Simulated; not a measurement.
# SnS (F-43m): a run that goes wrong, beside a sound one

A flawed run on SnS and a sound one for comparison.

All numbers are computed with an electronic-structure code; they aren't measurements. Logs are shortened: lines on timing, memory, paths and dates and some standing lists are left out, and cuts for length are marked.

## 1. The structure

Symmetry: F-43m, No. 216, cubic system. Conventional cell: a = 6.530 Å, b = 6.530 Å, c = 6.530 Å, α = 90.00°, β = 90.00°, γ = 90.00°. Around Sn (site symmetry -43m) lie 4 S at 2.83 Å. S (site symmetry -43m) has 4 Sn at 2.83 Å as nearest neighbours.

Measurements of this composition are mostly on another form, of space group No. 62.

## 2. A run with an altered input

input.yaml

```yaml
crystal:
  lattice:
    - [0.0, 3.265142, 3.265142]
    - [3.265142, 0.0, 3.265142]
    - [3.265142, 3.265142, 0.0]
  atoms:
    - { symbol: Sn, position: [0.0, 0.0, 0.0] }
    - { symbol: S, position: [0.25, 0.25, 0.25] }
hamiltonian:
  xc: pbe
  pseudopotentials: { kind: paw }
kpoints:
  mp_grid: { grid: [1, 1, 1] }
scf:
  occupations: { method: fermi_dirac, width: 0.05 }
  max_iter: 50
output:
  forces: true
  stress: true
  eigenvalues: true
relax:
  f_tol: 0.01
  max_steps: 40
  cell: { stress_tol: 0.05 }
```

Potentials or basis: built-in PAW.

On the command line:

```bash
$ dft run input.yaml --threads 2 --pin off --max-ram 5632MiB --backend cpu --events-out ev --progress --plain --runs-dir out
```

What it wrote:

```text
Warning: RAYON_NUM_THREADS=2 ignored (pool sized by the plan → 2); use --threads N
The last accepted step is kept in <dir> (removed where the run ends without a failure and the disk answers)
Engine: dft, aarch64-unknown-linux-gnu
Pseudopotentials: kind: paw
Pseudopotential: Sn, paw, valence charge 14, recommended cutoff 420 eV (normal), Sn.paw
Pseudopotential: S, paw, valence charge 6, recommended cutoff 420 eV (normal), S.paw
Functional definition: PBE
  parameter kappa = 0.804
[... 144 lines left out ...]
  P = ⅓ Tr σ = 0.0076 GPa (0.076 kbar)
--- Band table (eV) ---
  k-point 0: bands = ["-20.0965", "-20.0965", "-20.0802", "-20.0802", "-20.0802", "-8.5201", "-3.6693", "1.2744", "1.2744", "1.2744", "3.7421", "3.7421", "3.7421", "6.8353"]
--- Relaxed structure (6 steps of the walk, 6 accepted, 2 SCFs on fresh bases) ---
  F+E_penalty+E_count = -6923.54051944 eV   max|allowed force component| = 7.708e-27 eV/Å   (the final SCF, on the basis selected at the relaxed cell)
  cell:  # Å, volume = 97.6536 Å³
    - [-2.70922042965752e-33, 3.6549893900470884, 3.6549893900470884]
    - [3.6549893900470884, 3.63845555964231e-33, 3.6549893900470884]
    - [3.6549893900470884, 3.6549893900470884, 6.897105853306192e-33]
  atoms:
    - { symbol: Sn, position: [-7.020930206758585e-34, 8.397236822796586e-34, 7.258250934635672e-34] }
    - { symbol: S, position: [0.25, 0.25, 0.25] }
```

It took 2.4 s on 2 threads of Arm Neoverse V1, shared host; peak memory 0.3 GiB.

The run converged. The fault, put in on purpose: one k-point for a small cell (kpoints.mp_grid.grid = 1 × 1 × 1). The program ran through all the same, so the numbers look like a result but aren't the crystal's properties.

## 3. Relaxation of cell and atoms, PBE

Edit input.yaml of step 2 so:

```diff
@@ -12,6 +12,5 @@
 kpoints:
-  mp_grid: { grid: [1, 1, 1] }
+  mp_grid: { grid: [7, 7, 7] }
 scf:
   occupations: { method: fermi_dirac, width: 0.05 }
-  max_iter: 50
 output:
@@ -20,2 +19,6 @@
   eigenvalues: true
+  write_density: true
+  write_potential: true
+  elf: true
+  volumetric_format: npy
 relax:
```

Potentials or basis: built-in PAW.

On the command line:

```bash
$ dft run input.yaml --threads 2 --pin off --max-ram 5632MiB --backend cpu --events-out ev --progress --plain --runs-dir out
```

Wall time 4.7 s (2 threads of Arm Neoverse V1, shared host); peak memory 0.34 GiB.

The run converged. Its results:

- Free energy: -6926.6285 eV
- Relaxed volume: 34.73 Å³/atom
- Relaxed cell: a = 4.614 Å, b = 4.614 Å, c = 4.614 Å, α = 60.00°, β = 60.00°, γ = 60.00°
- Space group after relaxing (to 0.05 Å): F-43m (No. 216)
- Energy gained by relaxing: 0.0 meV/atom
- Ionic steps: 3
- Pressure after relaxing: 0.0 GPa
- Band gap on the k mesh: 0.39 eV, indirect (least direct gap 0.80 eV)

Final structure:
```cif
data_structure
_symmetry_space_group_name_H-M 'P 1'
_symmetry_Int_Tables_number 1
_cell_length_a 4.6141
_cell_length_b 4.6141
_cell_length_c 4.6141
_cell_angle_alpha 60.000
_cell_angle_beta 60.000
_cell_angle_gamma 60.000
_cell_volume 69.46
loop_
_atom_site_label
_atom_site_type_symbol
_atom_site_fract_x
_atom_site_fract_y
_atom_site_fract_z
_atom_site_occupancy
Sn1 Sn 0.00000 0.00000 0.00000 1
S1 S 0.25000 0.25000 0.25000 1
```

Levels at points of the mesh, in eV from the valence-band top:
```csv
k point,band 6,band 7,band 8,band 9,band 10,band 11,band 12,band 13,band 14
"(0.00, 0.00, 0.00)",-12.82,-4.82,-2.22,-2.22,-2.22,1.98,1.98,1.98,5.62
```

Caveat: odd divisions of the mesh miss points on the zone boundary, where band edges often lie, so the gap on the mesh can be too wide; the plane-wave basis is chosen anew once the cell has moved, so the energies of steps on either side of that aren't comparable; spin-orbit coupling is left out, which moves the levels of the heavy elements.
